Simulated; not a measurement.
## What a change of settings does to a run on MnHg

The cell comes from COD entry 1522376, which wasn't checked; take it as a given geometry. The listed cell was then made from it by scaling, straining or moving an atom.

First run: DFT, PBE, PAW with the program's default frozen-core files, scalar-relativistic.

Command: `dft run input.yaml --threads 1 --pin off --max-ram 3072MiB --backend cpu --events-out ev --progress --plain --runs-dir out` The run took about 150 s on 1 thread of a shared machine.

```yaml
crystal:
  lattice:
    - [3.315, 0.0, 0.0]
    - [0.0, 3.315, 0.0]
    - [0.0, 0.0, 3.315]
  atoms:
    - { symbol: Mn, position: [0.49422136, 0.52381222, 0.55222417], spin: 4.0 }
    - { symbol: Hg, position: [-0.03062586, 0.00682201, -0.08916101] }
magnetization:
  spin_polarized: true
kpoints:
  mp_grid: { grid: [7, 7, 7] }
scf:
  occupations: { method: fermi_dirac, width: 0.05 }
hamiltonian:
  xc: pbe
  pseudopotentials: { kind: paw }
output:
  forces: true
  stress: true
  efg: { contact_densities: true }
relax:
  f_tol: 0.01
  max_steps: 80
  cell: {}
```

Result: converged; relaxed volume 18.307 Å³/atom; moment 3.92 μB; 53 SCF iterations in all.

No spin–orbit coupling, which matters for the heavy atoms here.

The input is then changed:

```diff
@@ -13,7 +13,9 @@
 scf:
   occupations: { method: fermi_dirac, width: 0.05 }
+  mixing: { algorithm: msr1, beta: 0.05, ndim: 16 }
 hamiltonian:
-  xc: pbe
+  xc: revpbe
   pseudopotentials: { kind: paw }
+  dispersion: d3bj
 output:
   forces: true
```

**Question.** What does the second run give?

**Answer.** It converged; relaxed volume 17.493 Å³/atom; moment 3.90 μB; 57 SCF iterations in all.

The results part of its log:

```
basis re-selected at this cell: Δ(F+E_penalty+E_count) = +6.984e-4 eV, ΔP = +0.004 GPa vs the last step (what re-selecting the basis moved, of the pressure what is left beyond the Pulay correction that the steps carried, after the strain that the cell walked since its last selection, with what the two solves' SCF thresholds leave and, on support functions, any second-order correction that the steps lacked; it is no measure of the basis error at this ecutwfc). This SCF's stress stands 4.21e-2 GPa from its target on what of the cell is left free (relax.cell.stress_tol is 5.00e-2 GPa) and its largest allowed force component is 3.04e-5 eV/Å (relax.f_tol is 1.00e-2 eV/Å): within both
SCF converged after 10 iterations
Magnetization: 3.8971 μB (19.4486 up, 15.5514 down)
Absolute magnetization: 4.1587 μB (∫|ρ↑−ρ↓|, with the PAW one-centre terms)
Spin contamination: 0.1393 ħ² per cell (⟨S²⟩ above its minimum at these occupations)
Per-site moments (μB) at R_I (Å): [(3.860717876541624, 1.1683488132919675), (-0.02201447362909477, 1.1683488132919675)]
Free energy (F): -17726.836449 eV
Harris-Foulkes:  -17726.836449 eV  (|F-HF|=0.00e0)
Internal energy: -17726.829530 eV  (E = F + TS)
E sigma→0 (E₀):  -17726.832989 eV
Entropy (-TS):   -0.006919 eV (-3.459 meV/atom)
Fermi energy:    17.167464 eV
--- Per-component energies (eV) ---
  E_band       = -566.799293
  E_kinetic    = 905.822593
  E_local      = -4143.371299  (includes V_loc(G=0)·N_el)
  E_nonlocal   = 319.180011
  E_hartree    = 1752.071632
  E_xc         = -333.866464
  E_vxc        = -407.041842  (∫ρ·V_xc dr)
  E_paw        = -11262.244049  (= ΣΔE_a)
  E_vpaw       = -745.532944  (= ΣTr[D̂ρ^β])
  E_aug_tail   = 0.000962  (compensation charges beyond the density's cutoff)
  E_ewald      = -4962.861500
  E_disp       = -1.484066  (pairwise vdW)
  E_core_change = -0.077350  (= ΣΔE_core)
  E_smearing   = -0.006919  (= −TS)
  E_closure    = 0.000000  (closes the sum)
  Σ components = -17726.836449   (vs F -17726.836449, Δ=0.00e0)
--- Forces (eV/Å), atoms counted from 1 ---
  atom   1  Mn    -0.00003040    -0.00002222    -0.00000464
  atom   2  Hg     0.00003041     0.00002227     0.00000467
  max |Σ_I F_I| component: 4.73e-8 eV/Å
--- Stress (GPa, compression-positive) ---
        0.037562      -0.004443      -0.006484
       -0.004443       0.037708      -0.005291
       -0.006484      -0.005291      -0.027219
  P = ⅓ Tr σ = 0.0160 GPa (0.160 kbar)
--- PAW observables at the nuclei: V_zz in 10²¹ V/m², potentials from the cell's mean, atoms counted from 1 ---
  atom   1  Mn V_zz =    +0.034266   η = 0.0628   by run symmetry: allowed
            electrostatic potential = -3037.587463 V   contact ρ = 87828.967906 e/Å³   contact ρ_s (e/Å³): all electrons -2.919898, valence +5.021376
  atom   2  Hg V_zz =    +0.052879   η = 0.1455   by run symmetry: allowed
            electrostatic potential = -16796.499397 V   contact ρ = 14137694.699791 e/Å³   contact ρ_s (e/Å³): all electrons -27.175911, valence -26.830674
--- Relaxed structure (5 steps of the walk, 5 accepted, 1 SCFs on fresh bases) ---
  F+E_penalty+E_count = -17726.83644885 eV   max|allowed force component| = 3.041e-5 eV/Å   (the final SCF, on the basis selected at the relaxed cell)
  cell:  # Å, volume = 34.9868 Å³
    - [3.2684560280085404, 0.00011002261240417902, 0.00015969484442947268]
    - [0.00011002261240417902, 3.2684433784719995, 0.00013045170876436422]
    - [0.00015969484442947268, 0.00013045170876436422, 3.2750656823417192]
  atoms:
    - { symbol: Mn, position: [0.4817988883852286, 0.5153179485668783, 0.4815317538891439] }
    - { symbol: Hg, position: [-0.018203388385228794, 0.015316281433121614, -0.018468593889143937] }
```
